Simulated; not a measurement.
Here is a calculation.

The input run.py:

```python
import json

import ase.io
import numpy as np
from ase.calculators.calculator import CalculationFailed, Calculator
from ase.stress import full_3x3_to_voigt_6_stress
from ase.units import GPa
from ase.optimize import LBFGS

import dft as az

class DftCalculator(Calculator):
    implemented_properties = ["energy", "free_energy", "forces", "stress", "magmom"]

    def calculate(self, atoms, properties, system_changes):
        super().calculate(atoms, properties, system_changes)
        structure = atoms.copy()
        structure.set_constraint()
        structure.set_momenta(None)
        structure.set_masses(None)
        outcome = (
            az.Crystal.from_ase(structure)
            .calculation()
            .basis(xc_grid=2)
            .kpoints(8, 8, 8)
            .functional(exchange="slater", correlation="vwn5")
            .pseudopotentials(kind="paw", core="large")
            .scf(tolerance=1e-09)
            .occupations(method="fermi_dirac", width=0.025)
            .forces()
            .stress()
            .run(threads=2)
        )
        if not outcome.report["converged"]:
            raise CalculationFailed("SCF not converged")
        report = outcome.report
        self.results = {
            "free_energy": report["lagrangian_ev"],
            "energy": report["lagrangian_ev"],
            "forces": np.array(report["forces_ev_ang"]),
            "stress": -GPa * full_3x3_to_voigt_6_stress(report["stress_gpa"]),
            "magmom": report["magnetization_mub"],
        }

np.set_printoptions(precision=5, suppress=True, linewidth=110)
atoms = ase.io.read("POSCAR", format="vasp")
atoms.calc = DftCalculator()
LBFGS(atoms).run(fmax=0.03, steps=30)
print(f"final energy {atoms.get_potential_energy():.6f} eV")
print("cell (A)", atoms.cell[:], "scaled positions", atoms.get_scaled_positions(wrap=False), sep="\n")
```

The input POSCAR:

```
BP
1.0
    0.0000000000      2.2690000000      2.2690000000
    2.2690000000      0.0000000000      2.2690000000
    2.2690000000      2.2690000000      0.0000000000
P B
1 1
Direct
    0.7457100000      0.7614170000      0.7456220000
    0.0058170000      0.0137700000     -0.0134630000
```

Potentials or basis: built-in PAW large core.

Run with:

```sh
$ python run.py
```

(1) Estimate the energy gained by relaxing.

(2) What does it give for the band gap on the k mesh?

Results:

(1) 4.9 meV/atom.

(2) 1.22 eV.

Caveat: the thresholds are loose for stress.

Cost: the SVWN5 relaxation behind this (2 atoms in its input) took 8.8 s (wall time) on 2 threads of Arm Neoverse V1. The host was shared with other jobs. The program was a development build.
